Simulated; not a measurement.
# BW2: a prediction, then the measurements

The calculation used DFT r2SCAN, scalar-relativistic, plane waves, PAW.

Cutoff 500 eV; k points 10×10×10 on the computed 6-atom cell (Γ-centred); Gaussian smearing, width 0.10 eV; no spin polarisation.

Relaxed structure, symmetry kept:

```xyz
6
Lattice="-2.7798 2.7798 2.3805 2.7798 -2.7798 2.3805 2.7798 2.7798 -2.3805" Properties=species:S:1:pos:R:3 pbc="T T T"
B     0.0000    0.0000    1.1902
B     0.0000    0.0000    3.5707
W     0.9448    3.7245    0.0000
W     1.8350    0.9448    0.0000
W     1.8350   -0.9448    2.3805
W     0.9448    1.8350    2.3805
```

```
Space group                                                       : I4/mcm (No. 140)
Volume per atom                                                   : 12.26 Å³
Formation energy from the elements' standard states (uncorrected) : -0.264 eV/atom
Generalised Kohn–Sham band gap                                    : none (metal)
Density of states at the Fermi level                              : 3.02 states/eV per cell
Löwdin character within 0.5 eV of the Fermi level                 : W 5d 89 %
Bulk modulus                                                      : 346 GPa
Its pressure derivative                                           : 4.1
Bader charges (e)                                                 : B (2 in the cell) -1.06, W (4 in the cell) 0.53
```

Spin-orbit coupling is left out, which matters for the bands of heavy elements.

**The experiment to reproduce.**

From a printed reference work, data compilation, original work of 1947, for a bulk crystal of BW2: lattice constant a 5.564 Å; lattice constant c 4.74 Å.

A measured lattice constant a of BW2 is 5.564 Å (a printed reference work, data compilation, original work of 1947); the calculated 5.560 Å misses it by -0.1 %. Measured lattice constant c of BW2: 4.74 Å (a printed reference work, data compilation, original work of 1947). This calculation gives 4.761 Å (+0.4 %). The measured value has few digits, which limits the comparison. The calculation is for 0 K without zero-point motion.

Run times: 8 of the runs behind this took 1.6 s to 3.5 min of wall time each (median 2.5 min), on 1 to 8 threads of Arm Neoverse V1 (where recorded). Among them: r2SCAN fixed-volume relaxation (4 runs), 2.3 to 2.7 min each on one thread; r2SCAN cell relaxation, 3.2 min on one thread; r2SCAN single point, 3.5 min on one thread. Launch command of the longest: `dft run input.yaml --threads 1 --pin off --max-ram 2560MiB --backend cpu --events-out ev --progress --plain --runs-dir out`. Each time covers all that its run computed. Some hosts were shared, and the program was a development build.
